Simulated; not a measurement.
# Bi2Pd (Urvantsevite) (I4/mmm): notebook

The runs below take Bi2Pd (Urvantsevite) through relaxation of cell and atoms, with PBEsol, PBEsol+D3(BJ), PBEsol+D3(BJ)-ATM, PBEsol+D4.

All numbers are computed with an electronic-structure code; they aren't measurements. Logs are shortened: lines on timing, memory, paths and dates and some standing lists are left out, and cuts for length are marked.

**1. The crystal as given**

The structure is tetragonal, space group I4/mmm (No. 139). Conventional cell: a = 3.362 Å, b = 3.362 Å, c = 12.983 Å, α = 90.00°, β = 90.00°, γ = 90.00°. Bi (site symmetry 4mm) has 4 Pd at 2.97 Å and 4 Bi at 3.36 Å as nearest neighbours. Around Pd (site symmetry 4/mmm) lie 8 Bi at 2.97 Å and 4 Pd at 3.36 Å.

**2. Relaxation of cell and atoms, PBEsol**

input.yaml reads:

```yaml
crystal:
  lattice:
    - [-1.681, 1.681, 6.4915]
    - [1.681, -1.681, 6.4915]
    - [1.681, 1.681, -6.4915]
  atoms:
    - { symbol: Bi, position: [0.637, 0.637, 0.0] }
    - { symbol: Bi, position: [0.363, 0.363, 0.0] }
    - { symbol: Pd, position: [0.0, 0.0, 0.0] }
hamiltonian:
  xc: pbesol
  pseudopotentials: { kind: paw }
kpoints:
  mp_grid: { grid: [11, 11, 11] }
scf:
  occupations: { method: fermi_dirac, width: 0.05 }
output:
  forces: true
  stress: true
  eigenvalues: true
relax:
  f_tol: 0.01
  max_steps: 40
  cell: { stress_tol: 0.05 }
```

Potentials or basis: built-in PAW.

The run is started by

```sh
> dft run input.yaml --threads 2 --pin off --max-ram 5632MiB --backend cpu --events-out ev --progress --plain --runs-dir out
```

Log:

```text
Warning: RAYON_NUM_THREADS=2 ignored (pool sized by the plan → 2); use --threads N
basis.fft_grid_basis auto: the FFT boxes are laid along the combinations [[1, 0, 1], [0, 1, 1], [0, 0, 1]] of the cell's own vectors, 3.362, 3.362 and 6.913 Å long. The dense box has 24×24×48 points. Along the cell's own vectors, as sized, it would have 48×48×48, 4.00 times as many. Of the 16 symmetry operations that the crystal satisfies within crystal.symmetry.tolerance (time reversal apart; of a slab, those that keep its plane) the dense box along the cell's own vectors carries 16, and the one as laid loses 12 of those. basis.fft_grid_basis: typed keeps the cell's own vectors: state it where this run's energies or levels are differenced outside the engine with another run's, or held beside a run that keeps those vectors.
Engine: dft, aarch64-unknown-linux-gnu
Pseudopotentials: kind: paw
Pseudopotential: Bi, paw, valence charge 15, recommended cutoff 420 eV (normal), Bi.paw
Pseudopotential: Pd, paw, valence charge 18, recommended cutoff 420 eV (normal), Pd.paw
Functional definition: PBEsol
  exchange = pbesol_x
  correlation = pbesol_c
Crystal: 3 atoms, lattice volume = 73.374 Å³
Basis set: ecut = 420 eV, 1425 PW (Γ), FFT grids on a1+a3, a2+a3, a3, exchange–correlation on 48×48×96 points (8 copies of the dense FFT grid, shifted against one another)
Bands: 29, of which v1, the nominal top of the filled ones, is band 24 counted from 1 (23 counted from 0)
Symmetry: 16 space group operations
Space group: I4/mmm (ITA 139), of the structure as read, at distance tolerance 4.2e-5 Å
k-points: 126 of 1331
Non-local potential: Bi, projectors of the file, l = 0: 2, l = 1: 2, l = 2: 2, l = 3: 2
Non-local potential: Pd, projectors of the file, l = 0: 2, l = 1: 2, l = 2: 2, l = 3: 1
PAW form: soft (Blöchl's): semilocal exchange-correlation on the pseudo side does not see the compensation charge
PAW frozen core: Bi, regenerated for the run's functional, and the local potential with it (the file was generated under x = pbe(κ = 0.804, μ = 0.2195149727645171), c = pbe(β = 0.06672455060314922))
PAW frozen core: Pd, regenerated for the run's functional, and the local potential with it (the file was generated under x = pbe(κ = 0.804, μ = 0.2195149727645171), c = pbe(β = 0.06672455060314922))
PAW one-centre angular grid: Bi, 590 points (default); XC on 64 Gauss nodes
PAW one-centre angular grid: Pd, 590 points (default); XC on 64 Gauss nodes
Initial density: superposition of atomic densities (neutral atoms: chi_scale 0, normalization atom), corrected by the library's trained network
Initial wavefunctions: pseudopotential atomic-orbital guess
Functional: x = pbesol(κ = 0.804, μ = 0.12345679012345678), c = pbesol(β = 0.046)
SCF iter   1: F=—  HF=-31391.371486 eV  |F-HF|=—  |Δ(HF+E_count)|=         —  Δρ=7.77e-3  dr2=6.70e-2  ethr=1.77e-3  ⟨swp⟩=6.7  Hψ=15159  notcnv=0
preconditioner: auto → Kerker (q_TF=auto, 2.542 Å⁻¹)  [metal: Δε(μ)=0.014 eV  Ē_g=17.214 eV  σ=0.050 eV  W_gap=0.07  n_scr=20 (ndim 8)  ℏωp=27.4 eV  f_vac=0.000  D(μ)=1.21/eV (n_scr^D=2)]
SCF iter   2: F=—  HF=-31391.364498 eV  |F-HF|=—  |Δ(HF+E_count)|=   6.99e-3  Δρ=2.91e-3  dr2=1.20e-2  ethr=1.40e-4  ⟨swp⟩=1.9  Hψ=5001  notcnv=0  defer=11
SCF iter   3: F=—  HF=-31391.362996 eV  |F-HF|=—  |Δ(HF+E_count)|=   1.50e-3  Δρ=7.23e-4  dr2=1.15e-3  ethr=2.51e-5  ⟨swp⟩=1.8  Hψ=3857  notcnv=0  defer=11
SCF iter   4: F=—  HF=-31391.362813 eV  |F-HF|=—  |Δ(HF+E_count)|=   1.83e-4  Δρ=1.57e-4  dr2=5.89e-5  ethr=2.39e-6  ⟨swp⟩=2.0  Hψ=4252  notcnv=0  defer=11
SCF iter   5: F=—  HF=-31391.362806 eV  |F-HF|=—  |Δ(HF+E_count)|=   7.22e-6  Δρ=4.35e-5  dr2=4.16e-6  ethr=1.23e-7  ⟨swp⟩=2.0  Hψ=4696  notcnv=0  defer=12
SCF iter   6: F=—  HF=-31391.362805 eV  |F-HF|=—  |Δ(HF+E_count)|=   4.36e-7  Δρ=1.06e-5  dr2=1.67e-7  ethr=8.66e-9  ⟨swp⟩=2.0  Hψ=4438  notcnv=0  defer=12
SCF iter   7: F=-31391.362805 eV  HF=-31391.362805 eV  |F-HF|=6.85e-9  |Δ(HF+E_count)|=   2.45e-8  Δρ=3.47e-6  dr2=1.47e-8  ethr=2.08e-10  ⟨swp⟩=7.4  Hψ=17299  notcnv=0
SCF 1 converged in 7 iterations: F = -31391.362805 eV  dr2 = 1.47e-8
relax step   1: F+E_penalty+E_count = -31391.36280536 eV  Δ(F+E_penalty+E_count) = +0.000e0 eV  max|allowed force component| = 1.153e-1 eV/Å  Δτ_max = 0.0000 Å  P = -1.270 GPa  Ω = 73.374 Å³  (7 SCF iters, dr2 threshold 1.00e-7 eV, accepted)
[... 9 lines left out ...]
relax step   4: F+E_penalty+E_count = -31391.36832510 eV  Δ(F+E_penalty+E_count) = -6.356e-5 eV  max|allowed force component| = 1.554e-3 eV/Å  Δτ_max = 0.0006 Å  P = +0.001 GPa  Ω = 72.336 Å³  energy of the carried Pulay correction = +2.252e-4 eV  (5 SCF iters, dr2 threshold 3.06e-8 eV, accepted)
[... 10 lines left out ...]
relax step   5: F+E_penalty+E_count = -31391.36809007 eV  Δ(F+E_penalty+E_count) = +2.350e-4 eV  max|allowed force component| = 1.472e-3 eV/Å  Δτ_max = 0.0000 Å  P = +0.004 GPa  Ω = 72.336 Å³  stress off target by 3.99e-2 GPa  SCF on the basis re-selected at this cell (its energy is not comparable with the rows above)  (6 SCF iters)
basis re-selected at this cell: Δ(F+E_penalty+E_count) = +2.350e-4 eV, ΔP = +0.003 GPa vs the last step (what re-selecting the basis moved, of the pressure what is left beyond the Pulay correction that the steps carried, after the strain that the cell walked since its last selection, with what the two solves' SCF thresholds leave and, on support functions, any second-order correction that the steps lacked; it is no measure of the basis error at this ecutwfc). This SCF's stress stands 3.99e-2 GPa from its target on what of the cell is left free (relax.cell.stress_tol is 5.00e-2 GPa) and its largest allowed force component is 1.47e-3 eV/Å (relax.f_tol is 1.00e-2 eV/Å): within both
SCF converged after 6 iterations
Free energy (F): -31391.368090 eV
Harris-Foulkes:  -31391.368090 eV  (|F-HF|=7.28e-12)
Internal energy: -31391.358342 eV  (E = F + TS)
E sigma→0 (E₀):  -31391.363216 eV
Entropy (-TS):   -0.009748 eV (-3.249 meV/atom)
Fermi energy:    14.526904 eV
--- Per-component energies (eV) ---
  E_band       = -331.692899
  E_kinetic    = 1121.756992
  E_local      = -5428.137764  (includes V_loc(G=0)·N_el)
  E_nonlocal   = 1344.730051
  E_hartree    = 2018.604312
  E_xc         = -469.580851
  E_vxc        = -501.228309  (∫ρ·V_xc dr)
  E_paw        = -24705.121528  (= ΣΔE_a)
  E_vpaw       = -906.021961  (= ΣTr[D̂ρ^β])
  E_aug_tail   = -0.000738  (compensation charges beyond the density's cutoff)
  E_ewald      = -5274.090845
  E_core_change = 0.482029  (= ΣΔE_core)
  E_smearing   = -0.009748  (= −TS)
  E_closure    = -0.000000  (closes the sum)
  Σ components = -31391.368090   (vs F -31391.368090, Δ=0.00e0)
--- Forces (eV/Å), atoms counted from 1 ---
  atom   1  Bi     0.00000000    -0.00000000    -0.00147170
  atom   2  Bi     0.00000000     0.00000000     0.00147170
  atom   3  Pd    -0.00000000     0.00000000     0.00000000
  max |Σ_I F_I| component: 3.47e-18 eV/Å
--- Stress (GPa, compression-positive) ---
        0.025733       0.000000      -0.000000
        0.000000       0.025733       0.000000
        0.000000      -0.000000      -0.039868
  P = ⅓ Tr σ = 0.0039 GPa (0.039 kbar)
--- Band table (eV; the first three rows and the last of 126) ---
  k-point 0: bands = ["-70.1192", "-35.8995", "-35.8853", "-35.8853", "-8.6965", "-8.6867", "-8.6144", "-8.5522", "-8.4967", "-8.4967", "-8.4761", "-8.4761", "-8.4551", "-8.4423", "0.8294", "2.8365", "8.1341", "10.5568", "11.2952", "11.2952", "11.7097", "11.9067", "16.3508", "16.9684", "16.9684", "17.6832", "17.6832", "19.2249", "20.5239"]
[... 3 lines left out ...]
--- Relaxed structure (4 steps of the walk, 4 accepted, 1 SCFs on fresh bases) ---
  F+E_penalty+E_count = -31391.36809007 eV   max|allowed force component| = 1.472e-3 eV/Å   (the final SCF, on the basis selected at the relaxed cell)
  cell:  # Å, volume = 72.3359 Å³
    - [-1.678645668498345, 1.678645668498345, 6.417648623350966]
    - [1.678645668498345, -1.678645668498345, 6.417648623350966]
    - [1.678645668498345, 1.678645668498345, -6.417648623350966]
  atoms:
    - { symbol: Bi, position: [0.6367896679288785, 0.6367896679288785, -4.2820701839497434e-35] }
    - { symbol: Bi, position: [0.36321033207112147, 0.36321033207112147, -1.892967085427834e-35] }
    - { symbol: Pd, position: [-2.783645722574409e-21, -2.783645722574402e-21, 5.967213044031451e-37] }
```

Run time: 32 s. Hardware: 2 threads of Arm Neoverse V2, shared host; peak memory 0.5 GiB.

Results:

| Quantity | Value |
| --- | --- |
| Free energy | -31391.3681 eV |
| Relaxed volume | 24.11 Å³/atom |
| Relaxed cell | a = 6.843 Å, b = 6.843 Å, c = 6.843 Å, α = 151.60°, β = 151.60°, γ = 40.60° |
| Space group after relaxing (to 0.05 Å) | I4/mmm (No. 139) |
| Energy gained by relaxing | 1.8 meV/atom |
| Ionic steps | 5 |
| Pressure after relaxing | 0.0 GPa |
| Band gap on the k mesh | none (metal or under the smearing width) |

Step by step:
| step | energy change (eV) | largest force (eV/Å) | volume (Å³) |
| --- | --- | --- | --- |
| 1 | 0.0000 | 0.1153 | 73.37 |
| 2 | -0.0006 | 0.1156 | 71.31 |
| 3 | -0.0055 | 0.0024 | 72.37 |
| 4 | -0.0055 | 0.0016 | 72.34 |
| 5 | -0.0053 | 0.0015 | 72.34 |

Final structure:
```yaml
crystal:
  lattice:
    - [-1.67865, 1.67865, 6.41765]
    - [1.67865, -1.67865, 6.41765]
    - [1.67865, 1.67865, -6.41765]
  atoms:
    - { symbol: Bi, position: [0.63679, 0.63679, 0.00000] }
    - { symbol: Bi, position: [0.36321, 0.36321, 0.00000] }
    - { symbol: Pd, position: [0.00000, 0.00000, 0.00000] }
```

Levels at points of the mesh, in eV from the Fermi level:
```tsv
k point	band 22	band 23	band 24	band 25	band 26	band 27
(0.00, 0.00, 0.00)	-2.62	1.82	2.44	2.44	3.16	3.16
```

Caveat: the plane-wave basis is chosen anew once the cell has moved, so the energies of steps on either side of that aren't comparable; spin-orbit coupling is left out, which moves the levels of the heavy elements; the PAW data sets come from PBE, with cores solved anew for the run's functional, which leaves a small shift of forces and pressure.

**3. Relaxation of cell and atoms, PBEsol+D3(BJ)**

Changes to input.yaml since step 2:

```diff
@@ -12,2 +12,3 @@
   pseudopotentials: { kind: paw }
+  dispersion: d3bj
 kpoints:
@@ -20,2 +21,6 @@
   eigenvalues: true
+  write_density: true
+  write_potential: true
+  elf: true
+  volumetric_format: npy
 relax:
```

Potentials or basis: built-in PAW.

The run is started by

```sh
> dft run input.yaml --threads 2 --pin off --max-ram 5632MiB --backend cpu --events-out ev --progress --plain --runs-dir out
```

Run time: 51 s. Hardware: 2 threads of Arm Neoverse V2, shared host; peak memory 0.52 GiB.

It converged, with:

* Free energy: -31393.1294 eV
* Relaxed volume: 22.79 Å³/atom
* Relaxed cell: a = 6.669 Å, b = 6.669 Å, c = 6.669 Å, α = 151.27°, β = 151.27°, γ = 41.08°
* Space group after relaxing (to 0.05 Å): I4/mmm (No. 139)
* Energy gained by relaxing: 27.7 meV/atom
* Ionic steps: 6
* Pressure after relaxing: 0.0 GPa
* Band gap on the k mesh: none (metal or under the smearing width)

Forces in eV/Å, atoms in the order of the input:
```
Bi   0.000  0.000 -0.002
Bi   0.000  0.000  0.002
Pd   0.000  0.000  0.000
```

Step by step:
```
step  energy change (eV)  largest force (eV/Å)  volume (Å³)
   1              0.0000                0.1016        73.37
   2             -0.0399                0.0507        65.20
   3             -0.0824                0.0283        68.96
   4             -0.0844                0.0155        68.39
   5             -0.0845                0.0028        68.37
   6             -0.0832                0.0025        68.37
```

Final structure:
```
CELL_PARAMETERS angstrom
-1.65435 1.65435 6.24502
1.65435 -1.65435 6.24502
1.65435 1.65435 -6.24502
ATOMIC_POSITIONS crystal
Bi 0.64039 0.64039 0.00000
Bi 0.35961 0.35961 0.00000
Pd 0.00000 0.00000 0.00000
```

Levels at points of the mesh, in eV from the Fermi level:
```
           k point  band 22  band 23  band 24  band 25  band 26  band 27
(0.00, 0.00, 0.00)    -2.70     2.12     2.67     2.67     3.09     3.09
```

Caveat: the plane-wave basis is chosen anew once the cell has moved, so the energies of steps on either side of that aren't comparable; spin-orbit coupling is left out, which moves the levels of the heavy elements; pairwise dispersion overbinds metals, which lowers pressure and volume; the PAW data sets come from PBE, with cores solved anew for the run's functional, which leaves a small shift of forces and pressure.

**4. Relaxation of cell and atoms, PBEsol+D3(BJ)-ATM**

Changes to input.yaml since step 3:

```diff
@@ -12,3 +12,3 @@
   pseudopotentials: { kind: paw }
-  dispersion: d3bj
+  dispersion: d3bjatm
 kpoints:
```

The run is started by

```sh
> dft run input.yaml --threads 2 --pin off --max-ram 5632MiB --backend cpu --events-out ev --progress --plain --runs-dir out
```

It took 66 s on 2 threads of Arm Neoverse V2, shared host; peak memory 0.52 GiB.

The run converged. Its results:

* Free energy: -31392.9952 eV
* Relaxed volume: 22.97 Å³/atom
* Relaxed cell: a = 6.690 Å, b = 6.690 Å, c = 6.690 Å, α = 151.30°, β = 151.30°, γ = 41.04°
* Space group after relaxing (to 0.05 Å): I4/mmm (No. 139)
* Energy gained by relaxing: 22.0 meV/atom
* Ionic steps: 8
* Pressure after relaxing: 0.0 GPa
* Band gap on the k mesh: none (metal or under the smearing width)

Step by step:
```
step  energy change (eV)  largest force (eV/Å)  volume (Å³)
   1              0.0000                0.1020        73.37
   2             -0.0131                0.0022        65.35
   3             -0.0650                0.0297        69.50
   4             -0.0670                0.0017        68.93
   5             -0.0671                0.0033        68.88
   6             -0.0660                0.0030        68.88
   7             -0.0660                0.0003        68.90
   8             -0.0660                0.0003        68.90
```

Final structure:
```
Bi Pd
1.0
    -1.65807    1.65807    6.26571
     1.65807   -1.65807    6.26571
     1.65807    1.65807   -6.26571
Bi Pd
2 1
Direct
  0.63995 0.63995 0.00000
  0.36005 0.36005 0.00000
  0.00000 0.00000 0.00000
```

Levels at points of the mesh, in eV from the Fermi level:
```tsv
k point	band 21	band 22	band 23	band 24	band 25	band 26	band 27	band 28
(0.00, 0.00, 0.00)	-2.95	-2.69	2.08	2.63	2.63	3.10	3.10	5.10
```

Caveat: the plane-wave basis is chosen anew once the cell has moved, so the energies of steps on either side of that aren't comparable; spin-orbit coupling is left out, which moves the levels of the heavy elements; pairwise dispersion overbinds metals, which lowers pressure and volume; the PAW data sets come from PBE, with cores solved anew for the run's functional, which leaves a small shift of forces and pressure.

**5. Relaxation of cell and atoms, PBEsol+D4**

Changes to input.yaml since step 4:

```diff
@@ -12,3 +12,3 @@
   pseudopotentials: { kind: paw }
-  dispersion: d3bjatm
+  dispersion: d4
 kpoints:
@@ -21,6 +21,2 @@
   eigenvalues: true
-  write_density: true
-  write_potential: true
-  elf: true
-  volumetric_format: npy
 relax:
```

The run is started by

```sh
> dft run input.yaml --threads 2 --pin off --max-ram 5632MiB --backend cpu --events-out ev --progress --plain --runs-dir out
```

Run time: 47 s. Hardware: 2 threads of Arm Neoverse V2, shared host; peak memory 0.5 GiB.

It converged, with:

```
Free energy                            : -31392.3446 eV
Relaxed volume                         : 23.39 Å³/atom
Relaxed cell                           : a = 6.742 Å, b = 6.742 Å, c = 6.742 Å, α = 151.38°, β = 151.38°, γ = 40.92°
Space group after relaxing (to 0.05 Å) : I4/mmm (No. 139)
Energy gained by relaxing              : 11.0 meV/atom
Ionic steps                            : 6
Pressure after relaxing                : 0.0 GPa
Band gap on the k mesh                 : none (metal or under the smearing width)
```

Step by step:
```csv
step,energy change (eV),largest force (eV/Å),volume (Å³)
1,0.0000,0.1074,73.37
2,-0.0325,0.0055,70.63
3,-0.0337,0.0018,70.08
4,-0.0338,0.0045,70.14
5,-0.0338,0.0004,70.16
6,-0.0331,0.0001,70.16
```

Final structure:
```cif
data_structure
_symmetry_space_group_name_H-M 'P 1'
_symmetry_Int_Tables_number 1
_cell_length_a 6.7420
_cell_length_b 6.7420
_cell_length_c 6.7420
_cell_angle_alpha 151.381
_cell_angle_beta 151.381
_cell_angle_gamma 40.917
_cell_volume 70.16
loop_
_atom_site_label
_atom_site_type_symbol
_atom_site_fract_x
_atom_site_fract_y
_atom_site_fract_z
_atom_site_occupancy
Bi1 Bi 0.63888 0.63888 0.00000 1
Bi2 Bi 0.36112 0.36112 0.00000 1
Pd1 Pd 0.00000 0.00000 0.00000 1
```

Levels at points of the mesh, in eV from the Fermi level:
| k point | band 22 | band 23 | band 24 | band 25 | band 26 | band 27 |
| --- | --- | --- | --- | --- | --- | --- |
| (0.00, 0.00, 0.00) | -2.66 | 2.00 | 2.56 | 2.56 | 3.11 | 3.11 |

Caveat: the plane-wave basis is chosen anew once the cell has moved, so the energies of steps on either side of that aren't comparable; spin-orbit coupling is left out, which moves the levels of the heavy elements; pairwise dispersion overbinds metals, which lowers pressure and volume; the PAW data sets come from PBE, with cores solved anew for the run's functional, which leaves a small shift of forces and pressure.

**6. Overview**

```tsv
level	gap on the mesh (eV)	pressure (GPa)	relaxed volume (Å³/atom)
PBEsol	none	0.0	24.11
PBEsol+D3(BJ)	none	0.0	22.79
PBEsol+D3(BJ)-ATM	none	0.0	22.97
PBEsol+D4	none	0.0	23.39
```

Alike in all rows: task relaxation of cell and atoms; potentials or basis built-in PAW; no spin polarisation; cell relaxed; k mesh 11 × 11 × 11; cutoff (eV) 420; smearing fermi-dirac 0.05 eV.

Caveats: the plane-wave basis is chosen anew once the cell has moved, so the energies of steps on either side of that aren't comparable; spin-orbit coupling is left out, which moves the levels of the heavy elements; the PAW data sets come from PBE, with cores solved anew for the run's functional, which leaves a small shift of forces and pressure; pairwise dispersion overbinds metals, which lowers pressure and volume (some runs).

Absolute energies hang on the potentials; compare differences alone.
